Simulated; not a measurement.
The following input was run with an electronic-structure code.

```yaml
crystal:
  lattice:
    - [0.0, 3.91724045, 3.91724045]
    - [3.91724045, 0.0, 3.91724045]
    - [3.91724045, 3.91724045, 0.0]
  atoms:
    - { symbol: Na, position: [0.5, 0.5, 0.5] }
    - { symbol: Na, position: [0.75, 0.75, 0.75] }
    - { symbol: Au, position: [0.125, 0.125, 0.125] }
    - { symbol: Au, position: [0.625, 0.125, 0.125] }
    - { symbol: Au, position: [0.125, 0.125, 0.625] }
    - { symbol: Au, position: [0.125, 0.625, 0.125] }
basis:
  ecutwfc: 420
kpoints:
  mp_grid: { grid: [8, 8, 8] }
hamiltonian:
  xc: pbe
scf:
  occupations: { method: gaussian, width: 0.1 }
output:
  forces: true
  stress: true
  eigenvalues: true
```

It can be run as
```bash
dft run input.yaml --threads 1 --pin off --backend cpu --events-out ev --progress --plain --runs-dir out  # memory cap (--max-ram) not shown
```

All numbers below come from DFT PBE, scalar-relativistic, plane waves, PAW.

Part of what the program printed, abridged:

```
Pseudopotentials: kind: paw
Pseudopotential: Na, paw, valence charge 9, recommended cutoff 420 eV (normal)
Pseudopotential: Au, paw, valence charge 19, recommended cutoff 420 eV (normal)
Functional definition: PBE
Crystal: 6 atoms, lattice volume = 120.218 Å³
Basis set: ecut = 420 eV, 2397 PW (Γ), exchange–correlation on 80×80×80 points (8 copies of the dense FFT grid, shifted against one another)
Bands: 57, of which v1, the nominal top of the filled ones, is band 47 counted from 1 (46 counted from 0)
Symmetry: 48 space group operations
Space group: Fd-3m (ITA 227), of the structure as read, at distance tolerance 4.9e-5 Å
k-points: 29 of 512
Initial density: superposition of atomic densities (neutral atoms: chi_scale 0, normalization atom), corrected by the library's trained network
Initial wavefunctions: pseudopotential atomic-orbital guess
Functional: x = pbe(κ = 0.804, μ = 0.21951497), c = pbe(β = 0.06672455)
SCF iter   1: F=—  HF=-55572.330548 eV  |F-HF|=—  |Δ(HF+E_count)|=         —  Δρ=1.58e-3  dr2=1.80e-3  ethr=1.77e-3  ⟨swp⟩=6.3  Hψ=5764  notcnv=0  defer=39
SCF iter   2: F=—  HF=-55572.334135 eV  |F-HF|=—  |Δ(HF+E_count)|=   3.59e-3  Δρ=1.12e-3  dr2=1.40e-3  ethr=1.92e-6  ⟨swp⟩=2.3  Hψ=3317  notcnv=0  defer=47
SCF iter   3: F=—  HF=-55572.333686 eV  |F-HF|=—  |Δ(HF+E_count)|=   4.49e-4  Δρ=2.11e-4  dr2=4.31e-5  ethr=1.49e-6  ⟨swp⟩=2.0  Hψ=2741  notcnv=0  defer=47
SCF iter   4: F=—  HF=-55572.333685 eV  |F-HF|=—  |Δ(HF+E_count)|=   1.23e-6  Δρ=3.72e-5  dr2=1.29e-6  ethr=4.58e-8  ⟨swp⟩=2.0  Hψ=2177  notcnv=0  defer=47
SCF iter   5: F=—  HF=-55572.333686 eV  |F-HF|=—  |Δ(HF+E_count)|=   1.41e-6  Δρ=7.45e-6  dr2=1.03e-7  ethr=1.37e-9  ⟨swp⟩=2.0  Hψ=2163  notcnv=0  defer=47
SCF iter   6: F=-55572.333686 eV  HF=-55572.333686 eV  |F-HF|=6.84e-10  |Δ(HF+E_count)|=   3.35e-8  Δρ=1.80e-6  dr2=2.64e-9  ethr=1.06e-10  ⟨swp⟩=9.8  Hψ=7153  notcnv=0
SCF 1 converged in 6 iterations: F = -55572.333686 eV  dr2 = 2.64e-9
SCF converged after 6 iterations
Free energy (F): -55572.333686 eV
Harris-Foulkes:  -55572.333686 eV  (|F-HF|=6.84e-10)
Internal energy: -55572.324507 eV  (E = F + TS)
E sigma→0 (E₀):  -55572.329096 eV
Entropy (-TS):   -0.009179 eV (-1.530 meV/atom)
Fermi energy:    12.781861 eV
--- Per-component energies (eV) ---
  E_band       = -1689.180332
  E_kinetic    = 2663.333711
  E_local      = -12078.090478  (includes V_loc(G=0)·N_el)
  E_nonlocal   = 522.066029
  E_hartree    = 4965.891766
  E_xc         = -992.388611
  E_vxc        = -1204.089374  (∫ρ·V_xc dr)
  E_paw        = -39351.233253  (= ΣΔE_a)
  E_vpaw       = -1524.186939  (= ΣTr[D̂ρ^β])
  E_aug_tail   = 0.005638  (compensation charges beyond the density's cutoff)
  E_ewald      = -11301.909309
  E_smearing   = -0.009179  (= −TS)
--- Forces (eV/Å), atoms counted from 1 ---
  atom   1  Na     0.00000000     0.00000000     0.00000000
  atom   2  Na     0.00000000     0.00000000     0.00000000
  atom   3  Au     0.00000000     0.00000000     0.00000000
  atom   4  Au     0.00000000     0.00000000     0.00000000
  atom   5  Au     0.00000000     0.00000000     0.00000000
  atom   6  Au     0.00000000     0.00000000     0.00000000
--- Stress (GPa, compression-positive) ---
        3.279782       0.000000       0.000000
        0.000000       3.279782       0.000000
        0.000000       0.000000       3.279782
  P = ⅓ Tr σ = 3.2798 GPa (32.798 kbar)
--- Band table (eV; the first three rows and the last of 29) ---
  k-point 0: bands = ["-92.6593", "-92.6442", "-92.6442", "-92.6442", "-44.3539", "-44.1678", "-44.1678", "-44.1678", "-44.0926", "-44.0926", "-44.0085", "-44.0085", "-44.0085", "-43.9926", "-43.9926", "-43.9926", "-39.2633", "-39.2585", "-11.2002", "-11.2002", "-11.2002", "-11.1734", "-11.1734", "-11.1734", "4.1061", "6.5196", "6.5196", "6.5196", "6.5802", "7.3100", "7.3100", "7.7308", "7.7308", "7.7308", "9.7353", "9.7353", "9.7353", "9.8635", "9.8635", "9.8635", "9.8996", "9.8996", "11.4484", "11.4484", "11.4484", "12.9942", "13.9075", "13.9075", "13.9075", "16.0893", "16.0893", "16.5558", "16.5558", "16.5558", "18.3894", "20.2469", "20.2469"]
  k-point 1: bands = ["-92.6589", "-92.6446", "-92.6442", "-92.6442", "-44.3467", "-44.1673", "-44.1648", "-44.1648", "-44.0909", "-44.0909", "-44.0163", "-44.0101", "-44.0101", "-43.9956", "-43.9956", "-43.9925", "-39.2632", "-39.2586", "-11.2006", "-11.2006", "-11.2000", "-11.1737", "-11.1729", "-11.1729", "4.2256", "6.5508", "6.5928", "6.5928", "6.6688", "7.3536", "7.3536", "7.7275", "7.7925", "7.7925", "9.6615", "9.6615", "9.6812", "9.7304", "9.8423", "9.8423", "9.8559", "9.8559", "11.1320", "11.1320", "11.4484", "12.3007", "13.5791", "14.0860", "14.0860", "15.8418", "15.8418", "16.8807", "16.8807", "17.5152", "18.8291", "19.5170", "20.6350"]
  k-point 2: bands = ["-92.6577", "-92.6458", "-92.6442", "-92.6442", "-44.3281", "-44.1658", "-44.1577", "-44.1577", "-44.0852", "-44.0852", "-44.0372", "-44.0184", "-44.0184", "-44.0003", "-44.0003", "-43.9925", "-39.2628", "-39.2590", "-11.2015", "-11.2015", "-11.1999", "-11.1743", "-11.1720", "-11.1720", "4.5457", "6.6610", "6.7698", "6.7698", "6.9177", "7.5013", "7.5013", "7.7352", "7.9850", "7.9850", "9.2048", "9.3785", "9.3785", "9.7185", "9.7429", "9.7429", "9.8362", "9.8362", "10.4773", "10.4773", "10.7919", "11.4483", "13.4670", "14.3816", "14.3816", "15.4700", "15.4700", "17.6069", "17.6069", "18.4374", "19.1081", "20.5231", "21.5553"]
  k-point 28: bands = ["-92.6518", "-92.6518", "-92.6442", "-92.6442", "-44.2341", "-44.2341", "-44.1218", "-44.1218", "-44.0762", "-44.0762", "-44.0574", "-44.0574", "-44.0216", "-44.0216", "-44.0136", "-44.0136", "-39.2609", "-39.2609", "-11.2062", "-11.2062", "-11.1869", "-11.1869", "-11.1678", "-11.1678", "6.2820", "6.2820", "7.3097", "7.3097", "7.9228", "7.9228", "7.9271", "7.9271", "8.4623", "8.4623", "8.5530", "8.5530", "8.7048", "8.7048", "9.0571", "9.0571", "9.5225", "9.5225", "9.7134", "9.7134", "10.3321", "10.3321", "11.8432", "11.8432", "16.3678", "16.3678", "16.9454", "16.9454", "20.7307", "20.7307", "21.3539", "21.3539", "22.4812"]
```

The calculation finished and met its thresholds.

Spin–orbit coupling is left out, which can shift energies with elements as heavy as these.

Timing: the PBE single point behind this (6 atoms in its input) took 7.3 s on one thread (processor not recorded). The program was a development build.
